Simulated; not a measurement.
YS: equation of state with PBE

Crystal: YS.

```
Y S
1.0
    -1.90875    1.90875   10.67486
     1.90875   -1.90875   10.67486
     1.90875    1.90875  -10.67486
Y S
2 2
Direct
  0.69635 0.69635 0.00000
  0.30365 0.30365 0.00000
  0.82704 0.82704 0.00000
  0.17296 0.17296 0.00000
```

The cell comes from a database or a generator and needn't be the stable form of this composition.

```
Program             : unnamed code
Task                : equation of state
Functional          : PBE
Potentials or basis : built-in PAW
Cutoff              : 420 eV
Density cutoff      : 1680 eV
k mesh              : 10 × 10 × 10
Occupations         : fermi-dirac, width 0.05 eV
Spin                : no spin polarisation
```

```yaml
Equilibrium_volume: 38.63 Å³/atom
Bulk_modulus_at_fixed_shape_and_positions: 48 GPa
Pressure_derivative_of_the_bulk_modulus: 4.3
```

Energy against volume, from the lowest point:
```
volume (Å³/atom)  energy (meV/atom)
          36.559              18.25
          37.336               6.71
          38.114               0.81
          38.892               0.00
          39.670               3.75
          40.448              11.62
          41.226              23.17
```

All runs of the series together: 2.6 min on 2 threads of Intel(R) Xeon(R) Processor @ 2.50GHz (Skylake/Cascade Lake), on a shared host.

Caveat: the cell was scaled at fixed shape and fractional positions, which overstates the stiffness of a crystal with free parameters, most of all of layers and chains.
